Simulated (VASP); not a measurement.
# TaS2 (R3m) in VASP: further runs, part 2 of 2

VASP 6.6.1.

### Step 3. Density of states, PBEsol

Input file POSCAR:

```
TaS2
1.0
    1.6688130158      0.9634896439      6.3284135830
   -1.6688130158      0.9634896439      6.3284135830
    0.0000000000     -1.9269792878      6.3284135830
Ta S
1 2
Direct
    0.1667489900      0.1667489900      0.1667489900
    0.4184459300      0.4184459300      0.4184459300
    0.5818050800      0.5818050800      0.5818050800
```

Input file INCAR.step1:

```
ALGO = Normal
EDIFF = 1E-6
ENCUT = 520
GGA = PS
ISIF = 2
ISMEAR = 0
LASPH = T
LCHARG = T
LMAXMIX = 4
LREAL = F
LWAVE = F
NELM = 80
PREC = Accurate
SIGMA = 0.02
```

Input file KPOINTS.step1:

```
k-points
0
Gamma
  9 9 9
```

Input file INCAR.step2:

```
ALGO = Normal
EDIFF = 1E-6
ENCUT = 520
GGA = PS
ICHARG = 11
ISIF = 2
ISMEAR = -5
LASPH = T
LCHARG = F
LMAXMIX = 4
LORBIT = 10
LREAL = F
LWAVE = F
NEDOS = 2001
NELM = 80
PREC = Accurate
SIGMA = 0.02
```

Input file KPOINTS.step2:

```
k-points
0
Gamma
  14 14 14
```

Potentials or basis: VASP PAW PBE potentials, release 64 (Ta_pv, S).

On the command line:

```
$ cat potpaw_PBE.64/Ta_pv/POTCAR potpaw_PBE.64/S/POTCAR > POTCAR
$ cp INCAR.step1 INCAR
$ cp KPOINTS.step1 KPOINTS
$ mpirun -np 1 vasp_std > vasp.out
$ cp INCAR.step2 INCAR
$ cp KPOINTS.step2 KPOINTS
$ mpirun -np 1 vasp_std > vasp.out
```

OUTCAR:

```text
EDIFF = 1E-6
   ENCUT = 520
   GGA = PS
   ICHARG = 11
   ISIF = 2
   ISMEAR = -5
   LASPH = T
   LORBIT = 10
   LREAL = F
   NELM = 80
   PREC = Accurate

 ion  position               nearest neighbor table
   1  0.167  0.167  0.167-   2 2.47   2 2.47   2 2.47   3 2.47   3 2.47   3 2.47
   2  0.418  0.418  0.418-   1 2.47   1 2.47   1 2.47
   3  0.582  0.582  0.582-   1 2.47   1 2.47   1 2.47

  LATTYP: Found a trigonal (rhomboedric) cell.
 ALAT       =     6.6152904436
 COS(alpha) =     0.8727237066

  Lattice vectors:

 A1 = (   1.6688130158,   0.9634896439,   6.3284135830)
 A2 = (  -1.6688130158,   0.9634896439,   6.3284135830)
 A3 = (   0.0000000000,  -1.9269792878,   6.3284135830)

Analysis of symmetry for initial positions (statically):
=====================================================================
 Subroutine PRICEL returns:
 Original cell was already a primitive cell.

 Routine SETGRP: Setting up the symmetry group for a
 trigonal (rhombohedral) supercell.

 Subroutine GETGRP returns: Found  6 space group operations
 (whereof  6 operations were pure point group operations)
 out of a pool of 12 trial point group operations.

The static configuration has the point symmetry C_3v.

Analysis of symmetry for dynamics (positions and initial velocities):
=====================================================================
 Subroutine PRICEL returns:
 Original cell was already a primitive cell.

 Routine SETGRP: Setting up the symmetry group for a
 trigonal (rhombohedral) supercell.

 Subroutine GETGRP returns: Found  6 space group operations
 (whereof  6 operations were pure point group operations)
 out of a pool of 12 trial point group operations.

The dynamic configuration has the point symmetry C_3v.

 Subroutine INISYM returns: Found  6 space group operations
 (whereof  6 operations are pure point group operations),
 and found     1 'primitive' translations

----------------------------------------------------------------------------------------

                                     Primitive cell

  volume of cell :      61.0521

  direct lattice vectors                    reciprocal lattice vectors
     1.668813016  0.963489644  6.328413583     0.299614154  0.172982312  0.052672495
    -1.668813016  0.963489644  6.328413583    -0.299614154  0.172982312  0.052672495
     0.000000000 -1.926979288  6.328413583     0.000000000 -0.345964625  0.052672495

  length of vectors
     6.615290444  6.615290444  6.615290444     0.349951302  0.349951302  0.349951302

  position of ions in fractional coordinates (direct lattice)
     0.166748990  0.166748990  0.166748990
     0.418445930  0.418445930  0.418445930
     0.581805080  0.581805080  0.581805080

  ion indices of the primitive-cell ions
   primitive index   ion index
                 1           1
                 2           2
                 3           3

----------------------------------------------------------------------------------------

 KPOINTS: k-points

Automatic generation of k-mesh.
 Grid dimensions read from file:
 generate k-points for:   14   14   14

 Generating k-lattice:

  Cartesian coordinates                     Fractional coordinates (reciprocal lattice)
[... 54 lines left out ...]
   ISTART =      0    job   : 0-new  1-cont  2-samecut
   ICHARG =     11    charge: 1-file 2-atom 10-const
   ISPIN  =      1    spin polarized calculation?
   LNONCOLLINEAR =      F non collinear calculations
   LSORBIT =      F    spin-orbit coupling
   LASPH  =      T    aspherical Exc in radial PAW
   ENCUT  =  520.0 eV  38.22 Ry    6.18 a.u.  12.30 12.30 12.30*2*pi/ulx,y,z
   NELM   =     80;   NELMIN=  2; NELMDL=  0     # of ELM steps
   EDIFF  = 0.1E-05   stopping-criterion for ELM
   LREAL  =      F    real-space projection
   EDIFFG = 0.1E-04   stopping-criterion for IOM
   NSW    =      0    number of steps for IOM
   IBRION =     -1    ionic relax: 0-MD 1-quasi-New 2-CG
   NFREE  =      0    steps in history (QN), initial steepest desc. (CG)
   ISIF   =      2    stress and relaxation
   ISYM   =      2    0-nonsym 1-usesym 2-fastsym
   POTIM  = 0.5000    time-step for ionic-motion
   TEBEG  =    0.0;   TEEND  =   0.0 temperature during run
   PSTRESS=    0.0 pullay stress
   NELECT =      23.0000    total number of electrons
   NUPDOWN=      -1.0000    fix difference up-down
   EMIN   =  10.00;   EMAX   =-10.00  energy-range for DOS
   EFERMI =   0.00;   METHOD = LEGACY
   ISMEAR =    -5;   SIGMA  =   0.02  broadening in eV -4-tet -1-fermi 0-gaus
   EFERMI_NEDOS =   21; number of points for ismear=-14 and -15
   IALGO  =     38    algorithm
   IMIX   =      4    mixing-type and parameters
     AMIX     =   0.40;   BMIX     =  1.00
     AMIX_MAG =   1.60;   BMIX_MAG =  1.00
  volume/ion in A,a.u.               =      20.35       137.33
  Fermi-wavevector in a.u.,A,eV,Ry     =   1.182362  2.234340 19.020674  1.397980
  Thomas-Fermi vector in A             =   2.318618
   LORBIT       =     10    0 simple, 1 ext, 2 COOP (PROOUT), +10 PAW based schemes
   GGA     = PS    functional components
   LHFCALC =     F    Hartree Fock is set to
   AEXX    =    0.0000 exact exchange contribution
   IVDW    =     0    specifies the selected vdW correction
   LEPSILON=     F    determine dielectric tensor
   LRPA    =     F    only Hartree local field effects (RPA)
 non-spin polarized calculation
 Fermi weights with tetrahedron method with Bloechl corrections
  energy-cutoff  :      520.00
  volume of cell :       61.05
 maximum number of plane-waves:      1661
 NGX is ok and might be reduce to    50

 number of electron      23.0000001 magnetization

 Free energy of the ion-electron system (eV)
  ---------------------------------------------------
  ext. energy  EPLUGINS =         0.00000000
  ---------------------------------------------------
  free energy    TOTEN  =       -24.62154167 eV

  energy without entropy =      -24.62154167  energy(sigma->0) =      -24.62154167

 E-fermi :   4.0493     XC(G=0): -10.2974

 val. band max:        4.0484244523   @ k =  -0.3571   0.2857   0.1429
 cond. band min:       4.0500462968   @ k =   0.5000   0.2857   0.2143
 fundamental gap:      0.0016218446
 Fermi energy:         4.0493334791

 k-point     1 :       0.0000    0.0000    0.0000
  band No.  band energies     occupation
      1     -30.3908      2.00000
      2     -30.2832      2.00000
      3     -30.2832      2.00000
      4     -10.0451      2.00000
      5      -8.2107      2.00000
      6      -1.9611      2.00000
      7       1.5880      2.00000
      8       1.5880      2.00000
      9       2.7202      2.00000
     10       2.7202      2.00000
     11       3.5897      2.00000
     12       4.7837      0.00000
     13       7.2817      0.00000
     14       7.2828      0.00000
[... 401 lines left out ...]
      2     -30.3624      2.00000
      3     -30.3258      2.00000
      4      -9.2449      2.00000
      5      -8.0612      2.00000
      6      -0.9733      2.00000
      7      -0.0281      2.00000
      8       1.0853      2.00000
      9       1.5528      2.00000
     10       2.0670      2.00000
     11       3.2996      2.00000
     12       4.1896     -0.08458
     13       6.7515      0.00000
     14       7.3284      0.00000
     15       7.7319      0.00000

 [... further k-points ...]

------------------------ aborting loop because EDIFF is reached ----------------------------------------

  FORCE on cell =-STRESS in cart. coord.  units (eV):
  Direction    XX          YY          ZZ          XY          YZ          ZX
  --------------------------------------------------------------------------------------
  -------------------------------------------------------------------------------------
  Total       -1.3582776     -1.3582776     -0.4752044      0.0000000      0.0000000      0.0000000
  in kB      -35.6449737    -35.6449737    -12.4706827      0.0000000      0.0000000      0.0000000
  external PRESSURE =     -27.9202100 kB  Pullay stress =       0.0000000 kB

 VOLUME and BASIS-vectors are now :
 -----------------------------------------------------------------------------
  energy-cutoff  :      520.00
  volume of cell :       61.05
      direct lattice vectors                 reciprocal lattice vectors
     1.668813016  0.963489644  6.328413583     0.299614154  0.172982312  0.052672495
    -1.668813016  0.963489644  6.328413583    -0.299614154  0.172982312  0.052672495
     0.000000000 -1.926979288  6.328413583     0.000000000 -0.345964625  0.052672495

 POSITION                                       TOTAL-FORCE (eV/Angst)
 -----------------------------------------------------------------------------------
      0.00000      0.00000      3.16577         0.000000     -0.000000     -0.004443
      0.00000      0.00000      7.94430         0.000000     -0.000000      0.062141
      0.00000      0.00000     11.04571         0.000000      0.000000     -0.057698
 -----------------------------------------------------------------------------------
    total drift:                               -0.000000      0.000000      0.000015

  FREE ENERGIE OF THE ION-ELECTRON SYSTEM (eV)
  ---------------------------------------------------
  free  energy   TOTEN  =       -24.6215416657 eV

  energy  without entropy=      -24.6215416657  energy(sigma->0) =      -24.62154167

 total charge

# of ion       s       p       d       tot
------------------------------------------
    1        0.297   6.214   2.300   8.811
    2        1.345   2.361   0.000   3.706
    3        1.345   2.360   0.000   3.706
--------------------------------------------------
tot          2.988  10.935   2.300  16.223
```

OUTCAR.step1:

```text
EDIFF = 1E-6
   ENCUT = 520
   GGA = PS
   ISIF = 2
[... 661 lines left out ...]
      0.00000      0.00000      3.16577         0.000000      0.000000      0.000642
      0.00000      0.00000      7.94430         0.000000     -0.000000      0.056115
      0.00000      0.00000     11.04571         0.000000      0.000000     -0.056757
 -----------------------------------------------------------------------------------
    total drift:                                0.000000      0.000000     -0.000073

  FREE ENERGIE OF THE ION-ELECTRON SYSTEM (eV)
  ---------------------------------------------------
  free  energy   TOTEN  =       -24.6240035714 eV

  energy  without entropy=      -24.6233102924  energy(sigma->0) =      -24.62365693
```

Run time: 5.7 min. Hardware: 1 thread of Intel Xeon 6975P-C (Granite Rapids), shared host; peak memory 0.52 GiB.

What came out:

```
Valence electrons inside the program's atomic spheres : Ta 8.81; S 3.71
```

Levels at points of the mesh, in eV from the Fermi level:
```csv
k point,band 7,band 8,band 9,band 10,band 11,band 12,band 13,band 14,band 15
"(0.00, 0.00, 0.00)",-2.46,-2.46,-1.33,-1.33,-0.46,0.73,3.23,3.23,3.46
"(0.50, 0.00, 0.00)",-4.36,-3.92,-2.95,-1.28,-1.19,-0.30,3.62,3.93,4.54
"(0.50, 0.50, 0.00)",-4.48,-3.65,-2.88,-1.74,-1.33,-0.23,3.58,3.97,4.24
"(0.50, 0.50, 0.50)",-2.48,-2.48,-2.30,-1.29,-1.29,1.58,3.29,3.31,3.36
```

States per cell in windows of 1 eV (zero at the Fermi level; states under -8 eV left out):
```csv
from (eV),total,Ta1_d,S2_p,S3_p,Ta1_p,Ta1_s,S2_s
-8.0,0.00,0.00,0.00,0.00,0.00,0.00,0.00
-7.0,0.00,0.00,0.00,0.00,0.00,0.00,0.00
-6.0,1.53,0.16,0.23,0.22,0.02,0.11,0.01
-5.0,2.09,0.29,0.34,0.34,0.04,0.07,0.03
-4.0,2.31,0.35,0.40,0.40,0.05,0.04,0.04
-3.0,3.01,0.60,0.58,0.58,0.06,0.01,0.01
-2.0,2.77,0.33,0.64,0.65,0.07,0.00,0.01
-1.0,1.36,0.48,0.15,0.15,0.03,0.00,0.01
0.0,0.91,0.45,0.06,0.06,0.01,0.01,0.00
1.0,0.06,0.03,0.00,0.00,0.00,0.00,0.00
2.0,0.70,0.37,0.04,0.04,0.00,0.01,0.00
3.0,3.66,2.11,0.23,0.23,0.02,0.03,0.02
4.0,1.63,0.81,0.09,0.08,0.01,0.01,0.02
5.0,0.00,0.00,0.00,0.00,0.00,0.00,0.00
```

Caveat: the PAW data sets were made with another functional, which shifts forces and pressure a little; tetrahedron occupations give inexact forces and stress in metals. The run has no spin-orbit coupling, so splittings on Ta are missing.

### Step 4. Electric field gradients, PBEsol

Input file INCAR:

```
SYSTEM = TaS2
  PREC = Accurate
  ENCUT = 520
  EDIFF = 1E-8
  ISMEAR = 0
  SIGMA = 0.02
  LREAL = .False.
  LASPH = .True.
  NELM = 100
  ALGO = Fast
  ISIF = 2
  LWAVE = .False.
  LCHARG = .False.
  GGA = PS
  LEFG = .True.
```

Input file KPOINTS:

```
regular mesh
0
Gamma
  9 9 9
  0 0 0
```

POSCAR is that of step 3.

Potentials or basis: VASP PAW PBE potentials, release 64 (Ta_pv, S).

On the command line:

```
$ cat potpaw_PBE.64/Ta_pv/POTCAR potpaw_PBE.64/S/POTCAR > POTCAR
$ mpirun -np 1 vasp_std > vasp.out
```

OUTCAR:

```text
SYSTEM = TaS2
   PREC = Accurate
   ENCUT = 520
   EDIFF = 1E-8
   ISMEAR = 0
   LREAL = .False.
   LASPH = .True.
   NELM = 100
   ISIF = 2
   GGA = PS

 ion  position               nearest neighbor table
   1  0.167  0.167  0.167-   2 2.47   2 2.47   2 2.47   3 2.47   3 2.47   3 2.47
   2  0.418  0.418  0.418-   1 2.47   1 2.47   1 2.47
   3  0.582  0.582  0.582-   1 2.47   1 2.47   1 2.47

  LATTYP: Found a trigonal (rhomboedric) cell.
 ALAT       =     6.6152904436
 COS(alpha) =     0.8727237066

  Lattice vectors:

 A1 = (   1.6688130158,   0.9634896439,   6.3284135830)
[... 655 lines left out ...]

 Electric field gradients (V/A^2)
---------------------------------------------------------------------
 ion       V_xx      V_yy      V_zz      V_xy      V_xz      V_yz
---------------------------------------------------------------------
   1      80.404    80.404  -160.808     0.000     0.000    -0.000
   2      20.273    20.273   -40.546     0.000     0.000     0.000
   3      20.034    20.034   -40.068    -0.000     0.000    -0.000
---------------------------------------------------------------------

 Electric field gradients after diagonalization (V/A^2)
 (convention: |V_zz| > |V_xx| > |V_yy|)
----------------------------------------------------------------------
 ion       V_xx      V_yy      V_zz     asymmetry (V_yy - V_xx)/ V_zz
----------------------------------------------------------------------
   1      80.404    80.404  -160.808       0.000
   2      20.273    20.273   -40.546       0.000
   3      20.034    20.034   -40.068       0.000
----------------------------------------------------------------------

           NMR quadrupolar parameters

 Cq : quadrupolar parameter    Cq=e*Q*V_zz/h
 eta: asymmetry parameters     (V_yy - V_xx)/ V_zz
 Q  : nuclear electric quadrupole moment in mb (millibarn)
----------------------------------------------------------------------
 ion       Cq(MHz)       eta       Q (mb)
----------------------------------------------------------------------
   1      -0.389       0.000       1.000
   2      -0.098       0.000       1.000
   3      -0.097       0.000       1.000
----------------------------------------------------------------------
```

Run time: 3.3 min. Hardware: 1 thread of Intel Xeon 6975P-C (Granite Rapids), shared host; peak memory 0.38 GiB.

What came out:

```
Free energy            : -24.6240 eV
Pressure               : -2.7 GPa
Largest force          : 0.057 eV/Å
Band gap on the k mesh : none (metal or under the smearing width)
```

Forces on the atoms (eV/Å):
```
Ta   0.000  0.000  0.001
S    0.000  0.000  0.056
S    0.000  0.000 -0.057
```

Stress tensor (GPa, compression positive):
```
-3.55  0.00  0.00
 0.00 -3.55  0.00
 0.00  0.00 -1.02
```

Electric field gradients, principal values (V/Å²):
| atom | Vxx | Vyy | Vzz |
| --- | --- | --- | --- |
| 1 Ta | 80.404 | 80.404 | -160.808 |
| 2 S | 20.273 | 20.273 | -40.546 |
| 3 S | 20.034 | 20.034 | -40.068 |

Caveat: the PAW data sets were made with another functional, which shifts forces and pressure a little. The run has no spin-orbit coupling, so splittings on Ta are missing.

### Step 5. The reference run

An earlier run on the cell as given: functional PBE; potentials or basis VASP PAW PBE potentials, release 64 (Ta_pv, S); cutoff 520 eV; k mesh 9 × 9 × 9; occupations fermi-dirac, width 0.05 eV; no spin polarisation.

* Pressure: 1.4 GPa
* Largest force: 0.188 eV/Å
* Band gap on the k mesh: none (metal or under the smearing width)

### Step 6. Overview

| task | level | smearing | k mesh for the DOS | occupations for the DOS | gap on the mesh (eV) | pressure (GPa) | largest force (eV/Å) |
| --- | --- | --- | --- | --- | --- | --- | --- |
| optical spectrum | PBEsol | gaussian 0.02 eV | - | - | none | -2.7 | 0.06 |
| density of states | PBEsol | gaussian 0.02 eV | 14 × 14 × 14 | tetrahedron | - | - | - |
| electric field gradients | PBEsol | gaussian 0.02 eV | - | - | none | -2.7 | 0.06 |
| single point | PBE | fermi-dirac 0.05 eV | - | - | none | 1.4 | 0.19 |

Alike in all rows: potentials or basis VASP PAW PBE potentials, release 64 (Ta_pv, S); no spin polarisation; cell as given; k mesh 9 × 9 × 9; cutoff (eV) 520.

Every run on the cell as given and a fine mesh finds a metal. The pressure there spans -2.7 GPa (PBEsol) to 1.4 GPa (PBE); a positive pressure means that this level wants a larger cell, a negative one a smaller.

Caveats: the PAW data sets were made with another functional, which shifts forces and pressure a little (some runs); spectra need much finer meshes, so this one isn't converged (some runs); independent-particle spectra lack excitons (some runs); the intraband (Drude) part of a metal's response may be missing (some runs); tetrahedron occupations give inexact forces and stress in metals (some runs).

Absolute energies hang on the potentials; compare differences alone.
